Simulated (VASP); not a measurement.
# InTe (Fm-3m) in VASP: a series of runs, part 2 of 2

VASP 6.6.1.

**3. Single point, PBE, spin-orbit coupling, no magnetisation**

File INCAR:

```
SYSTEM = InTe
PREC     = Accurate       ! precision mode
ENCUT    = 280            ! plane-wave cutoff, eV
EDIFF    = 1E-7           ! SCF threshold, eV
ISMEAR   = 0              ! smearing method
SIGMA    = 0.02           ! smearing width, eV
LREAL    = .False.        ! projectors in reciprocal space
LASPH    = .True.         ! aspherical terms in the spheres
NELM     = 100            ! most SCF steps
ALGO     = Normal         ! electronic algorithm
ISIF     = 2              ! what is computed and relaxed
LWAVE    = .False.        ! write WAVECAR
LCHARG   = .False.        ! write CHGCAR
MAGMOM   = 0 0 0 0 0 0    ! initial moments
LORBIT   = 11             ! projections on sites
LSORBIT  = .True.         ! spin-orbit coupling
GGA_COMPAT= .False.      
GGA      = PE             ! functional
NBANDS   = 35             ! bands
```

File KPOINTS:

```
Automatic mesh
0
Gamma
  4 4 4
  0 0 0
```

File POSCAR:

```
InTe
1.0
    0.0000000000      3.0800000000      3.0800000000
    3.0800000000      0.0000000000      3.0800000000
    3.0800000000      3.0800000000      0.0000000000
Te In
1 1
Direct
    0.5000000000      0.5000000000      0.5000000000
    0.0000000000      0.0000000000      0.0000000000
```

Potentials or basis: VASP PAW PBE potentials, release 64 (Te, In_d).

Started as:

```
cat potpaw_PBE.64/Te/POTCAR potpaw_PBE.64/In_d/POTCAR > POTCAR
mpirun -np 1 vasp_ncl > vasp.out
```

OUTCAR:

```text
SYSTEM = InTe
   PREC = Accurate
   ENCUT = 280
   EDIFF = 1E-7
   ISMEAR = 0
   LREAL = .False.
   LASPH = .True.
   NELM = 100
   ISIF = 2
   LORBIT = 11
   LSORBIT = .True.
   GGA = PE

 Found      8 irreducible k-points:

 Following reciprocal coordinates:
            Coordinates               Weight
  0.000000  0.000000  0.000000      1.000000
  0.250000  0.000000  0.000000      8.000000
  0.500000  0.000000  0.000000      4.000000
  0.250000  0.250000  0.000000      6.000000
  0.500000  0.250000  0.000000     24.000000
 -0.250000  0.250000  0.000000     12.000000
   k-points           NKPTS =      8   k-points in BZ     NKDIM =      8   number of bands    NBANDS=     35
   number of dos      NEDOS =    301   number of ions     NIONS =      2
   total plane-waves  NPLWV =  13824
   dimension x,y,z NGX =    24 NGY =   24 NGZ =   24
   dimension x,y,z NGXF=    48 NGYF=   48 NGZF=   48
   ions per type =               1   1
   NGX,Y,Z   is equivalent  to a cutoff of   9.16,  9.16,  9.16 a.u.
   NGXF,Y,Z  is equivalent  to a cutoff of  18.32, 18.32, 18.32 a.u.
 SYSTEM =  InTe
   PREC   = accura    normal or accurate (medium, high low for compatibility)
   ISTART =      0    job   : 0-new  1-cont  2-samecut
   ICHARG =      2    charge: 1-file 2-atom 10-const
   ISPIN  =      1    spin polarized calculation?
   LNONCOLLINEAR =      T non collinear calculations
   LSORBIT =      T    spin-orbit coupling
   LASPH  =      T    aspherical Exc in radial PAW
   ENCUT  =  280.0 eV  20.58 Ry    4.54 a.u.   5.94  5.94  5.94*2*pi/ulx,y,z
   NELM   =    100;   NELMIN=  2; NELMDL= -5     # of ELM steps
   EDIFF  = 0.1E-06   stopping-criterion for ELM
   LREAL  =      F    real-space projection
   EDIFFG = 0.1E-05   stopping-criterion for IOM
   NSW    =      0    number of steps for IOM
   IBRION =     -1    ionic relax: 0-MD 1-quasi-New 2-CG
   NFREE  =      0    steps in history (QN), initial steepest desc. (CG)
   ISIF   =      2    stress and relaxation
   ISYM   =      2    0-nonsym 1-usesym 2-fastsym
   POTIM  = 0.5000    time-step for ionic-motion
   TEBEG  =    0.0;   TEEND  =   0.0 temperature during run
   PSTRESS=    0.0 pullay stress
   NELECT =      19.0000    total number of electrons
   NUPDOWN=      -1.0000    fix difference up-down
   EMIN   =  10.00;   EMAX   =-10.00  energy-range for DOS
   EFERMI =   0.00;   METHOD = LEGACY
   ISMEAR =     0;   SIGMA  =   0.02  broadening in eV -4-tet -1-fermi 0-gaus
   EFERMI_NEDOS =   21; number of points for ismear=-14 and -15
   IALGO  =     38    algorithm
   IMIX   =      4    mixing-type and parameters
     AMIX     =   0.40;   BMIX     =  1.00
     AMIX_MAG =   1.60;   BMIX_MAG =  1.00
  volume/ion in A,a.u.               =      29.22       197.17
  Fermi-wavevector in a.u.,A,eV,Ry     =   1.125724  2.127310 17.242049  1.267255
  Thomas-Fermi vector in A             =   2.262403
   LORBIT       =     11    0 simple, 1 ext, 2 COOP (PROOUT), +10 PAW based schemes
   GGA     = PE    functional components
   LHFCALC =     F    Hartree Fock is set to
   AEXX    =    0.0000 exact exchange contribution
   IVDW    =     0    specifies the selected vdW correction
   LEPSILON=     F    determine dielectric tensor
   LRPA    =     F    only Hartree local field effects (RPA)
 Gauss-broadening in eV      SIGMA  =   0.02
  energy-cutoff  :      280.00
  volume of cell :       58.44
 maximum number of plane-waves:      1272
   NGX = 11   NGY = 11   NGZ = 11

 number of electron      18.9999970 magnetization      -0.0000000     -0.0000000     -0.0000000

 number of electron      18.9999970 magnetization       0.0000000      0.0000000      0.0000000
[... 17 lines left out ...]
 cond. band min:       7.3804976479   @ k =  -0.2500   0.5000   0.2500
 fundamental gap:      1.0142419724
 Fermi energy:         6.3723470793

 k-point     1 :       0.0000    0.0000    0.0000
  band No.  band energies     occupation
      1      -8.1363      1.00000
      2      -8.1363      1.00000
      3      -8.1362      1.00000
      4      -8.1362      1.00000
      5      -7.2887      1.00000
      6      -7.2887      1.00000
[... 193 lines left out ...]
     30      14.8510      0.00000
     31      16.1909      0.00000

 [... further k-points ...]

 [bands above 31 left out]

------------------------ aborting loop because EDIFF is reached ----------------------------------------

  FORCE on cell =-STRESS in cart. coord.  units (eV):
  Direction    XX          YY          ZZ          XY          YZ          ZX
  --------------------------------------------------------------------------------------
  -------------------------------------------------------------------------------------
  Total        0.9295515      0.9295515      0.9295515      0.0000000      0.0000000     -0.0000000
  in kB       25.4860122     25.4860122     25.4860122      0.0000000      0.0000000     -0.0000000
  external PRESSURE =      25.4860122 kB  Pullay stress =       0.0000000 kB

 VOLUME and BASIS-vectors are now :
 -----------------------------------------------------------------------------
  energy-cutoff  :      280.00
  volume of cell :       58.44
      direct lattice vectors                 reciprocal lattice vectors
     0.000000000  3.080000000  3.080000000    -0.162337662  0.162337662  0.162337662
     3.080000000  0.000000000  3.080000000     0.162337662 -0.162337662  0.162337662
     3.080000000  3.080000000  0.000000000     0.162337662  0.162337662 -0.162337662

 POSITION                                       TOTAL-FORCE (eV/Angst)
 -----------------------------------------------------------------------------------
      3.08000      3.08000      3.08000        -0.000000     -0.000000      0.000000
      0.00000      0.00000      0.00000         0.000000      0.000000     -0.000000
 -----------------------------------------------------------------------------------
    total drift:                                0.000000     -0.000000     -0.000000

  FREE ENERGIE OF THE ION-ELECTRON SYSTEM (eV)
  ---------------------------------------------------
  free  energy   TOTEN  =        -6.4647299953 eV

  energy  without entropy=       -6.4637658558  energy(sigma->0) =       -6.46424793

 Spin-Orbit-Coupling matrix elements

 Ion:    1  E_soc:     -0.2102011
 l=   1
     0.0000000    -0.0349682    -0.0349682
    -0.0349682     0.0000000    -0.0349682
    -0.0349682    -0.0349682     0.0000000
 l=   2
     0.0000000    -0.0000108     0.0000000    -0.0000108    -0.0000545
    -0.0000108     0.0000000    -0.0000409    -0.0000108    -0.0000136
     0.0000000    -0.0000409     0.0000000    -0.0000409     0.0000000
    -0.0000108    -0.0000108    -0.0000409     0.0000000    -0.0000136
    -0.0000545    -0.0000136     0.0000000    -0.0000136     0.0000000
 l=   3
     0.0000000     0.0000000     0.0000000     0.0000000     0.0000000     0.0000000     0.0000000
     0.0000000     0.0000000     0.0000000     0.0000000     0.0000000     0.0000000     0.0000000
     0.0000000     0.0000000     0.0000000     0.0000000     0.0000000     0.0000000     0.0000000
     0.0000000     0.0000000     0.0000000     0.0000000     0.0000000     0.0000000     0.0000000
     0.0000000     0.0000000     0.0000000     0.0000000     0.0000000     0.0000000     0.0000000
     0.0000000     0.0000000     0.0000000     0.0000000     0.0000000     0.0000000     0.0000000
     0.0000000     0.0000000     0.0000000     0.0000000     0.0000000     0.0000000     0.0000000

 Ion:    2  E_soc:     -0.0636152
 l=   1
     0.0000000    -0.0043705    -0.0043705
    -0.0043705     0.0000000    -0.0043705
    -0.0043705    -0.0043705     0.0000000
 l=   2
     0.0000000    -0.0012655     0.0000000    -0.0012655    -0.0049665
    -0.0012655     0.0000000    -0.0037249    -0.0012655    -0.0012416
     0.0000000    -0.0037249     0.0000000    -0.0037249     0.0000000
    -0.0012655    -0.0012655    -0.0037249     0.0000000    -0.0012416
    -0.0049665    -0.0012416     0.0000000    -0.0012416     0.0000000
 l=   3
     0.0000000     0.0000000     0.0000000     0.0000000     0.0000000     0.0000000     0.0000000
     0.0000000     0.0000000     0.0000000     0.0000000     0.0000000     0.0000000     0.0000000
     0.0000000     0.0000000     0.0000000     0.0000000     0.0000000     0.0000000     0.0000000
     0.0000000     0.0000000     0.0000000     0.0000000     0.0000000     0.0000000     0.0000000
     0.0000000     0.0000000     0.0000000     0.0000000     0.0000000     0.0000000     0.0000000
     0.0000000     0.0000000     0.0000000     0.0000000     0.0000000     0.0000000     0.0000000
     0.0000000     0.0000000     0.0000000     0.0000000     0.0000000     0.0000000     0.0000000

 total charge

# of ion       s       p       d       tot
------------------------------------------
    1        1.379   1.976   0.034   3.388
    2        0.963   0.478   9.862  11.302
--------------------------------------------------
tot          2.342   2.453   9.896  14.691

 magnetization (x)

# of ion       s       p       d       tot
------------------------------------------
    1        0.000   0.000   0.000   0.000
    2       -0.000   0.000   0.000  -0.000
--------------------------------------------------
tot         -0.000   0.000   0.000  -0.000

 magnetization (y)

# of ion       s       p       d       tot
------------------------------------------
    1        0.000   0.000   0.000   0.000
    2       -0.000   0.000  -0.000  -0.000
--------------------------------------------------
tot         -0.000   0.000  -0.000  -0.000

 magnetization (z)

# of ion       s       p       d       tot
------------------------------------------
    1        0.000  -0.000  -0.000  -0.000
    2        0.000   0.000   0.000   0.000
--------------------------------------------------
tot          0.000  -0.000  -0.000  -0.000
```

It took 25 s on 1 thread of Intel Xeon Platinum 8488C (Sapphire Rapids), shared host; peak memory 0.18 GiB.

These settings aren't checked as converged: the numbers below hold their error.

Results:

| Quantity | Value |
| --- | --- |
| Free energy | -6.4647 eV |
| Pressure | 2.5 GPa |
| Valence electrons inside the program's atomic spheres | Te 3.39; In 11.30 |

Caveat: the k mesh is coarse (spacing up to 0.44 Å⁻¹), so the values aren't converged; the cutoff is under 1.25 times the usual one of these potentials, so pressure, stress and relaxed cells hold a basis-set (Pulay) error.

**4. Single point, PBE, spin-orbit coupling, no magnetisation**

INCAR, as its differences from that of step 3:

```diff
@@ -2,3 +2,3 @@
 PREC     = Accurate       ! precision mode
-ENCUT    = 280            ! plane-wave cutoff, eV
+ENCUT    = 340            ! plane-wave cutoff, eV
 EDIFF    = 1E-7           ! SCF threshold, eV
```

KPOINTS is that of step 3.

POSCAR is that of step 3.

Started as:

```
cat potpaw_PBE.64/Te/POTCAR potpaw_PBE.64/In_d/POTCAR > POTCAR
mpirun -np 1 vasp_ncl > vasp.out
```

Wall time 34 s (1 thread of Intel Xeon Platinum 8488C (Sapphire Rapids), shared host); peak memory 0.23 GiB.

These settings aren't checked as converged: the numbers below hold their error.

What came out:

* Free energy: -6.4651 eV
* Pressure: 2.4 GPa
* Valence electrons inside the program's atomic spheres: Te 3.39; In 11.31

Caveat: the k mesh is coarse (spacing up to 0.44 Å⁻¹), so the values aren't converged.

**5. For comparison**

An earlier run on the cell as given: functional PBEsol; potentials or basis VASP PAW PBE potentials, release 64 (Te, In_d); cutoff 520 eV; k mesh 8 × 8 × 8; occupations fermi-dirac, width 0.05 eV; no spin polarisation.

* Pressure: 0.2 GPa
* Band gap on the k mesh: none (metal or under the smearing width)
